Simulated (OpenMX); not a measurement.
SiTe2:

```
Te Si
1.0
     3.80047    0.00000    0.00000
    -1.90024    3.29130    0.00000
     0.00000    0.00000    7.07909
Te Si
2 1
Direct
  0.66667 0.33333 0.22659
  0.33333 0.66667 0.77341
  0.00000 0.00000 0.00000
```

The cell comes from a database or a generator and needn't be the stable form of this composition.

- Program: OpenMX 3.8.5
- Task: single point
- Functional: PBE
- Potentials or basis: OpenMX 2013 PBE set, Te7.0-s3p2d2f1, Si7.0-s2p2d1, grid cutoff 500 Ry
- k mesh: 9 × 9 × 5
- Occupations: fermi-dirac, width 0.05 eV
- Spin: no spin polarisation

On this cell: pressure 1.3 GPa; largest force 0.332 eV/Å; band gap on the k mesh none (metal or under the smearing width).

The same run follows on a disturbed copy (atoms moved at random, drawn with an rms of 0.05 Å):

```
CELL_PARAMETERS angstrom
3.80047 0.00000 0.00000
-1.90024 3.29130 0.00000
0.00000 0.00000 7.07909
ATOMIC_POSITIONS crystal
Te 0.68567 0.34460 0.22954
Te 0.31737 0.66014 0.77235
Si 0.00317 0.00467 0.99955
```

Problem. What changes?

Solution. The energy (extrapolated to zero smearing) moves by +1.3 meV/atom; pressure 0.9 GPa; largest force 0.333 eV/Å; band gap on the k mesh none (metal or under the smearing width).

Forces on the atoms (eV/Å):
```
Te  -0.156 -0.071  0.151
Te   0.166  0.114 -0.265
Si  -0.014 -0.042  0.101
```

Caveats: the basis of atomic orbitals isn't converged, which shifts pressures, moduli and gaps; this functional lacks dispersion, which binds the layers, so the pressure and a relaxed spacing across them are unreliable (some runs).

Timing: of two timed runs behind this (PBE single point; inputs of 3 atoms), the shorter needed 4.5 min of wall time and the longer 5 min, on one thread of Intel Xeon Platinum 8488C (Sapphire Rapids). Launch command: `openmx SiTe2.dat -nt 1 > SiTe2.std`. The hosts were shared with other jobs, which can slow a run.
